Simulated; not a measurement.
MgAu:

```xyz
2
Lattice="3.2590 0.0000 0.0000 0.0000 3.2590 0.0000 0.0000 0.0000 3.2590" Properties=species:S:1:pos:R:3 pbc="T T T"
Au    0.0000    0.0000    0.0000
Mg    1.6295    1.6295    1.6295
```

| Quantity | Value |
| --- | --- |
| Program | unnamed code |
| Task | single point |
| Functional | PBE |
| Potentials or basis | built-in PAW |
| Cutoff | 420 eV (not typed: the program's choice for these potentials) |
| k mesh | 8 × 8 × 8 |
| Occupations | fermi-dirac, width 0.05 eV |
| Spin | no spin polarisation |

On this cell: pressure 4.2 GPa; largest force zero by symmetry; band gap on the k mesh none (metal or under the smearing width).

The same run follows on a disturbed copy (atoms moved at random, drawn with an rms of 0.05 Å):

```
Au Mg
1.0
     3.25900    0.00000    0.00000
     0.00000    3.25900    0.00000
     0.00000    0.00000    3.25900
Au Mg
1 1
Direct
  0.02195 0.02214 0.99012
  0.49242 0.51560 0.50015
```

**Question.** What changes?

**Answer.** The energy (extrapolated to zero smearing) moves by +9.4 meV/atom; pressure 4.5 GPa; largest force 0.363 eV/Å; band gap on the k mesh none (metal or under the smearing width).

Forces in eV/Å, atoms in the order of the input:
```
Au  -0.335 -0.076  0.117
Mg   0.335  0.076 -0.117
```

Stress tensor (GPa, compression positive):
```
 4.35  0.13 -0.20
 0.13  4.61 -0.05
-0.20 -0.05  4.60
```

Cost: of two timed runs behind this (PBE single point; inputs of 2 atoms), the shorter took 0.75 s of wall time and the longer 6.1 s, on 2 threads of Arm Neoverse V1. Launch command: `dft run input.yaml --threads 2 --pin off --max-ram 5120MiB --backend cpu --events-out ev --progress --plain --runs-dir out`. The hosts were shared, so the times are rough. The program was a development build.
